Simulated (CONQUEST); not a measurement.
Crystal: BaSi2.

```xyz
6
Lattice="4.0620 0.0000 0.0000 0.0000 5.4091 0.0000 0.0000 0.0000 7.0356" Properties=species:S:1:pos:R:3 pbc="T T T"
Ba    0.0000    0.0000    0.0000
Ba    2.0310    0.0000    3.5178
Si    0.0000    2.3571    4.6904
Si    2.0310    2.3571    1.1726
Si    0.0000    3.0520    2.3452
Si    2.0310    3.0520    5.8630
```

The cell is a database's computed one.

```yaml
Program: CONQUEST 1.3
Task: single point
Functional: PBE
Potentials_or_basis: PseudoDojo NC PBE, DZP, grid cutoff 120 Ha
k_mesh: 7 × 5 × 4
Occupations: fermi-dirac, width 0.05 eV
Spin: no spin polarisation
```

On this cell: pressure 0.9 GPa; largest force 0.040 eV/Å; band gap on the k mesh none (metal or under the smearing width).

The same run follows on a disturbed copy (atoms moved at random, drawn with an rms of 0.05 Å):

```
CELL_PARAMETERS angstrom
4.06203 0.00000 0.00000
0.00000 5.40911 0.00000
0.00000 0.00000 7.03563
ATOMIC_POSITIONS crystal
Ba 0.00831 0.00592 0.00439
Ba 0.50831 0.00592 0.50439
Si 0.49580 0.44006 0.17069
Si 0.99580 0.44006 0.67069
Si 0.49508 0.55807 0.83034
Si 0.99508 0.55807 0.33034
```

What does the disturbed cell give?

The energy (extrapolated to zero smearing) moves by +8.6 meV/atom; pressure 0.9 GPa; largest force 0.534 eV/Å; band gap on the k mesh none (metal or under the smearing width).

Forces in eV/Å, atoms in the order of the input:
```
Ba  -0.133 -0.149 -0.070
Ba  -0.133 -0.149 -0.070
Si   0.048 -0.120 -0.384
Si   0.048 -0.120 -0.384
Si   0.087  0.268  0.454
Si   0.087  0.268  0.454
```

Stress tensor (GPa, compression positive):
```
1.71 0.11 0.05
0.11 0.16 0.31
0.05 0.31 0.89
```

Caveats: the box holds several primitive cells, so bands are folded and the points are those of the box's own zone; the basis of atomic orbitals isn't converged, which shifts pressures, moduli and gaps.

Of two timed runs behind this (PBE single point), the shorter took 1.8 min of wall time and the longer 2 min, on one thread of Intel Xeon Platinum 8488C (Sapphire Rapids). Launch command: `OMP_NUM_THREADS=1 Conquest`. The hosts were shared, so the times are rough.
